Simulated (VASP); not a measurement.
# Si11C12 (a cell with a defect) in VASP: settings compared, part 2 of 3

VASP 6.6.1.

**4. Single point, PBEsol, collinear spin, ferromagnetic start**

Input file INCAR:

```
PREC = Accurate ; ENCUT = 450
EDIFF = 1E-5 ; ISMEAR = 0
SIGMA = 0.03 ; LREAL = Auto
LASPH = T ; NELM = 120
ALGO = Normal ; ISIF = 2
LWAVE = F ; LCHARG = F
ISPIN = 2 ; MAGMOM = 0 0 0 0 0 0 0 0 0 0 0 0.75 0.75 0.75 0 0 0 0 0 0.75 0 0 0
LORBIT = 11 ; NUPDOWN = 3
GGA = PS ; NBANDS = 67
NELECT = 93.0 ; ISYM = 0
KPAR = 4
```

Input file KPOINTS:

```
regular mesh
0
Gamma
  2 3 3
```

Input file POSCAR:

```
Si11C12                                 
1.0
    0.0000000000      6.5370000000      6.5370000000
    4.3580000000      0.0000000000      4.3580000000
    4.3580000000      4.3580000000      0.0000000000
  Si              C             
    11    12
Direct
     0.9988861407971126    0.9980134292454452    0.5031942178552392
     0.9987007761509887    0.5011499405191933    0.0006723321013525
     0.9984894188628699    0.5005821162165772    0.5036183834144750
     0.3331607711701792    0.0002352811500779    0.0019724351656053
     0.3348603536342692    0.9998433157007723    0.4988133099672482
     0.3347369139848931    0.4971375650519236    0.0018276147367643
     0.3335364470055218    0.4989560160376689    0.5010266354445807
     0.6739998156951537    0.9977021863981149    0.9995263657844443
     0.6690781415759535    0.0000508133168391    0.4971109267986283
     0.6689361145507107    0.4949874329188338    0.0024174971472066
     0.6686744479864652    0.4980975160917067    0.5004351508128150
     0.0906815811621500    0.1368552257181153    0.1388798930634270
     0.0912784011905461    0.1347509558228836    0.5932796532967965
     0.0911620440745027    0.5905009742489743    0.1378893706390449
     0.0834396173351469    0.6240991705677814    0.6268766725851310
     0.4257948377936362    0.1190725941115141    0.1208824230191342
     0.4161851185974376    0.1240141787440250    0.6280608569399632
     0.4160712052559084    0.6265167926381754    0.1259972266827347
     0.4183106078287826    0.6233781621163078    0.6253009896696572
     0.7338056358596313    0.1331542110160134    0.1352598779978282
     0.7511238684434798    0.1235291273262604    0.6254001787618085
     0.7509087007429185    0.6235581319385802    0.1258203327661502
     0.7492410403017481    0.6250308631042079    0.6274856553499744
```

Potentials or basis: VASP PAW PBE potentials, release 64 (Si, C).

Launch:

```sh
$ cat potpaw_PBE.64/Si/POTCAR potpaw_PBE.64/C/POTCAR > POTCAR
$ mpirun -np 4 vasp_std > vasp.out
```

OUTCAR:

```text
PREC = Accurate
   ENCUT = 450
   EDIFF = 1E-5
   ISMEAR = 0
   LREAL = Auto
   LASPH = T
   NELM = 120
   ISIF = 2
   ISPIN = 2
   LORBIT = 11
   NUPDOWN = 3
   GGA = PS
   NELECT = 93.0
   ISYM = 0

 ion  position               nearest neighbor table
   1  0.999  0.998  0.503-  12 1.84  13 1.85  21 1.87  15 1.88   8 3.03   9 3.06   2 3.06   3 3.07
                            11 3.07   7 3.08   4 3.09   3 3.10   5 3.10   2 3.10
   2  0.999  0.501  0.001-  12 1.84  14 1.85  22 1.87  15 1.88   8 3.03  10 3.06   1 3.06  11 3.07
                             3 3.07   7 3.09   4 3.09   3 3.10   6 3.10   1 3.10
   3  0.998  0.501  0.504-  14 1.85  13 1.85  23 1.88  15 1.88  10 3.06   9 3.06   2 3.07   1 3.07
                            11 3.07   7 3.08   1 3.10   2 3.10   5 3.10   6 3.10
   4  0.333  0.000  0.002-  12 1.84  18 1.88  17 1.88  16 1.90   5 3.07   6 3.07   7 3.08   7 3.08
                             2 3.09   1 3.09   6 3.09   5 3.09   9 3.11  10 3.11   8 3.14
   5  0.335  1.000  0.499-  13 1.84  17 1.89  19 1.89  16 1.90   6 3.06   4 3.07   7 3.08   9 3.09
                             7 3.09  11 3.09   4 3.09   3 3.10   1 3.10   6 3.10   8 3.11
   6  0.335  0.497  0.002-  14 1.84  18 1.89  19 1.89  16 1.90   5 3.06   4 3.07   7 3.08  10 3.08
                             7 3.09  11 3.09   4 3.09   2 3.10   5 3.10   3 3.10   8 3.11
   7  0.334  0.499  0.501-  17 1.89  18 1.89  15 1.89  19 1.89   6 3.08   5 3.08   4 3.08   4 3.08
                             3 3.08   1 3.08   5 3.09   6 3.09  10 3.09   2 3.09   9 3.09  11 3.09
   8  0.674  0.998  1.000-  20 1.82  16 1.87  21 1.88  22 1.88   2 3.03   1 3.03  10 3.05   9 3.05
                            11 3.08  11 3.08   5 3.11   6 3.11   9 3.11  10 3.11   4 3.14
   9  0.669  0.000  0.497-  20 1.83  21 1.89  23 1.89  17 1.91  10 3.05   8 3.05   1 3.06   3 3.06
                            11 3.08   5 3.09  11 3.09   7 3.09   4 3.11   8 3.11  10 3.11
  10  0.669  0.495  0.002-  20 1.83  22 1.89  23 1.89  18 1.91   9 3.05   8 3.05   3 3.06   2 3.06
                            11 3.08   6 3.08  11 3.09   7 3.09   4 3.11   8 3.11   9 3.11
  11  0.669  0.498  0.500-  21 1.88  22 1.89  23 1.89  19 1.89   2 3.07   3 3.07   1 3.07  10 3.08
                             9 3.08   8 3.08   8 3.08   9 3.09  10 3.09   6 3.09   5 3.09   7 3.09
  12  0.091  0.137  0.139-   4 1.84   2 1.84   1 1.84
  13  0.091  0.135  0.593-   5 1.84   1 1.85   3 1.85
  14  0.091  0.591  0.138-   6 1.84   2 1.85   3 1.85
[... 1418 lines left out ...]
 [bands above 58 left out]

------------------------ aborting loop because EDIFF is reached ----------------------------------------

  FORCE on cell =-STRESS in cart. coord.  units (eV):
  Direction    XX          YY          ZZ          XY          YZ          ZX
  --------------------------------------------------------------------------------------
  -------------------------------------------------------------------------------------
  Total       13.5486459     13.5285336     13.5236094      0.1385843     -0.0763139      0.1587927
  in kB       87.4225645     87.2927903     87.2610164      0.8942145     -0.4924151      1.0246089
  external PRESSURE =      87.3254571 kB  Pullay stress =       0.0000000 kB

 VOLUME and BASIS-vectors are now :
 -----------------------------------------------------------------------------
  energy-cutoff  :      450.00
  volume of cell :      248.30
      direct lattice vectors                 reciprocal lattice vectors
     0.000000000  6.537000000  6.537000000    -0.076487685  0.076487685  0.076487685
     4.358000000  0.000000000  4.358000000     0.114731528 -0.114731528  0.114731528
     4.358000000  4.358000000  0.000000000     0.114731528  0.114731528 -0.114731528

 POSITION                                       TOTAL-FORCE (eV/Angst)
 -----------------------------------------------------------------------------------
      6.54226      8.72264     10.87906        -0.221897      0.145558      0.425938
      2.18694      6.53144      8.71252        -0.228864      0.421454      0.139747
      4.37631      8.72189      8.70866        -0.344303      0.172983      0.172629
      0.00962      2.18647      2.17890         0.119819     -0.139804     -0.136537
      6.53115      4.36281      6.54630         0.150693     -0.096025     -0.199402
      2.17449      2.19614      4.35470         0.152822     -0.188117     -0.105422
[... 15 lines left out ...]
      3.26579      5.45702      7.62616         0.049961     -0.065728     -0.038961
      5.45847      7.63237      7.62167         0.030385     -0.015121     -0.010374
 -----------------------------------------------------------------------------------
    total drift:                               -0.005410     -0.003831      0.004517

  FREE ENERGIE OF THE ION-ELECTRON SYSTEM (eV)
  ---------------------------------------------------
  free  energy   TOTEN  =      -169.2564809025 eV

  energy  without entropy=     -169.2564809025  energy(sigma->0) =     -169.25648090

 total charge

# of ion       s       p       d       tot
------------------------------------------
    1        0.714   1.009   0.000   1.723
    2        0.714   1.009   0.000   1.724
    3        0.713   1.004   0.000   1.717
    4        0.715   0.997   0.000   1.712
    5        0.713   0.988   0.000   1.701
    6        0.713   0.987   0.000   1.700
[... 15 lines left out ...]
   22        0.838   1.717   0.000   2.555
   23        0.837   1.712   0.000   2.549
--------------------------------------------------
tot         18.007  31.078   0.000  49.085

 magnetization (x)

# of ion       s       p       d       tot
------------------------------------------
    1       -0.004  -0.007   0.000  -0.011
    2       -0.004  -0.007   0.000  -0.011
    3       -0.004  -0.008   0.000  -0.013
    4       -0.001   0.005   0.000   0.004
    5       -0.002  -0.003   0.000  -0.006
    6       -0.002  -0.003   0.000  -0.006
[... 15 lines left out ...]
   22        0.000   0.011   0.000   0.011
   23        0.000   0.006   0.000   0.006
--------------------------------------------------
tot          0.083   1.413   0.000   1.496
```

stdout:

```text
POSCAR found type information on POSCAR SiC
 POSCAR found :  2 types and      23 ions
 scaLAPACK will be used
 -----------------------------------------------------------------------------
|                                                                             |
|                                                                             |
|     You enforced a specific xc type in the INCAR file but a different       |
|     I HOPE YOU KNOW WHAT YOU ARE DOING!                                     |
|                                                                             |
 -----------------------------------------------------------------------------

 LDA part: xc-table for (Slater+PW92), standard interpolation
 POSCAR, INCAR and KPOINTS ok, starting setup
 FFT: planning ... GRIDC
 FFT: planning ... GRID_SOFT
 FFT: planning ... GRID
 WAVECAR not read
 entering main loop
 the old and the new charge density differ
 old charge density:    92.00000 new   93.00000
BRMIX: very serious problems
 the old and the new charge density differ
 old charge density:    92.00000 new   93.00000
BRMIX: very serious problems
 the old and the new charge density differ
 old charge density:    92.00000 new   93.00000
BRMIX: very serious problems
 the old and the new charge density differ
 old charge density:    92.00000 new   93.00000
    0.297E+01
```

Wall time 6 min (4 MPI ranks of AMD EPYC 7R43 (Zen 3), shared host); peak memory 0.54 GiB.

Results:

```yaml
Free_energy: -169.2565 eV
Largest_force: 0.502 eV/Å
Net_moment: 3.00 μB per cell
Site_moments: Si -0.01, +0.00, -0.00; C +0.36, +0.01, +0.09, +0.03, +0.29 μB
Valence_electrons_inside_the_program's_atomic_spheres: Si 1.72, 1.71, 1.70, 1.69; C 2.48, 2.47, 2.55, 2.54, 2.50, 2.56
```

Forces on the atoms (eV/Å):
```
Si  -0.222  0.146  0.426
Si  -0.229  0.421  0.140
Si  -0.344  0.173  0.173
Si   0.120 -0.140 -0.137
Si   0.151 -0.096 -0.199
Si   0.153 -0.188 -0.105
Si   0.120 -0.069 -0.063
Si  -0.283 -0.108 -0.123
Si   0.197  0.244 -0.194
Si   0.206 -0.193  0.255
Si   0.049 -0.055 -0.039
C   -0.309 -0.157 -0.171
C    0.121  0.221 -0.114
C    0.112 -0.124  0.246
C    0.057 -0.079 -0.056
C    0.234 -0.050 -0.038
C   -0.127  0.021  0.162
C   -0.145  0.166 -0.006
C   -0.042  0.045  0.030
C    0.039 -0.058 -0.059
C    0.064 -0.039 -0.076
C    0.050 -0.066 -0.039
C    0.030 -0.015 -0.010
```

Caveat: the k mesh is coarse (spacing up to 0.42 Å⁻¹), so the values aren't converged; the cell is charged against a uniform background, so pressure and absolute levels hang on convention; the cutoff is under 1.25 times the usual one of these potentials, so pressure, stress and relaxed cells hold a basis-set (Pulay) error; the PAW data sets were made with another functional, which shifts forces and pressure a little; the total moment is fixed, so each spin has its own Fermi level.

**5. Single point, HSE06, collinear spin, ferromagnetic start**

POSCAR is that of step 4.

Input file INCAR.step1:

```
PREC = Accurate ; ENCUT = 450
EDIFF = 1E-5 ; ISMEAR = 0
SIGMA = 0.03 ; LREAL = Auto
LASPH = T ; NELM = 70
ALGO = Normal ; ISIF = 2
LWAVE = T ; LCHARG = F
ISPIN = 2 ; MAGMOM = 0 0 0 0 0 0 0 0 0 0 0 0.25 0.25 0.25 0 0 0 0 0 0.25 0 0 0
LORBIT = 11 ; NUPDOWN = 1
NBANDS = 67 ; NELECT = 93.0
ISYM = -1 ; TIME = 0.4
NKRED = 2 ; GGA = PE
KPAR = 2
```

Input file INCAR.step2:

```
PREC = Accurate ; ENCUT = 450
EDIFF = 1E-4 ; ISMEAR = 0
SIGMA = 0.03 ; LREAL = Auto
LASPH = T ; NELM = 70
ALGO = Damped ; ISIF = 2
LWAVE = F ; LCHARG = F
ISPIN = 2 ; MAGMOM = 0 0 0 0 0 0 0 0 0 0 0 0.25 0.25 0.25 0 0 0 0 0 0.25 0 0 0
LORBIT = 11 ; NUPDOWN = 1
GGA = PE ; LHFCALC = T
HFSCREEN = 0.2 ; PRECFOCK = Fast
NBANDS = 67 ; NELECT = 93.0
ISYM = -1 ; TIME = 0.4
NKRED = 2 ; ISTART = 1
KPAR = 2
```

Input file KPOINTS:

```
regular mesh
0
Gamma
  2 2 2
```

Launch:

```sh
$ cat potpaw_PBE.64/Si/POTCAR potpaw_PBE.64/C/POTCAR > POTCAR
$ cp INCAR.step1 INCAR
$ mpirun -np 4 vasp_std > vasp.out
$ cp INCAR.step2 INCAR
$ mpirun -np 4 vasp_std > vasp.out
```

Wall time 15 min (4 MPI ranks of AMD EPYC 7R43 (Zen 3), shared host); peak memory 0.58 GiB.

Results (log left out):

- Free energy: -189.7575 eV
- Largest force: 0.342 eV/Å
- Net moment: 1.00 μB per cell
- Site moments: Si -0.00, +0.01, -0.01; C +0.01, +0.10, +0.11, +0.00, +0.04, +0.02, +0.26 μB
- Valence electrons inside the program's atomic spheres: Si 1.74, 1.72, 1.75, 1.73; C 2.47, 2.57, 2.55, 2.56, 2.52

Forces in eV/Å, atoms in the order of the input:
```
Si  -0.011  0.176 -0.083
Si  -0.019 -0.088  0.168
Si  -0.107  0.091  0.072
Si  -0.112  0.145  0.155
Si  -0.043 -0.035  0.029
Si  -0.069  0.054 -0.031
Si   0.013 -0.002  0.010
Si  -0.030 -0.083 -0.093
Si   0.097  0.050 -0.097
Si   0.103 -0.082  0.077
Si   0.024 -0.031 -0.020
C   -0.068 -0.037 -0.026
C    0.000  0.037 -0.022
C   -0.014 -0.073  0.041
C    0.082 -0.089 -0.062
C    0.088  0.002  0.022
C   -0.015  0.019  0.023
C   -0.024  0.058 -0.011
C    0.029 -0.008 -0.027
C    0.179 -0.193 -0.218
C   -0.027  0.036  0.023
C   -0.051  0.031  0.044
C   -0.024  0.023  0.027
```

Caveat: the k mesh is coarse (spacing up to 0.62 Å⁻¹), so the values aren't converged, least of all with exact exchange; the cell is charged against a uniform background, so pressure and absolute levels hang on convention; the cutoff is under 1.25 times the usual one of these potentials, so pressure, stress and relaxed cells hold a basis-set (Pulay) error; the PAW data sets were made with another functional, which shifts forces and pressure a little; the total moment is fixed, so each spin has its own Fermi level.

(Continued in part 3 of 3.)
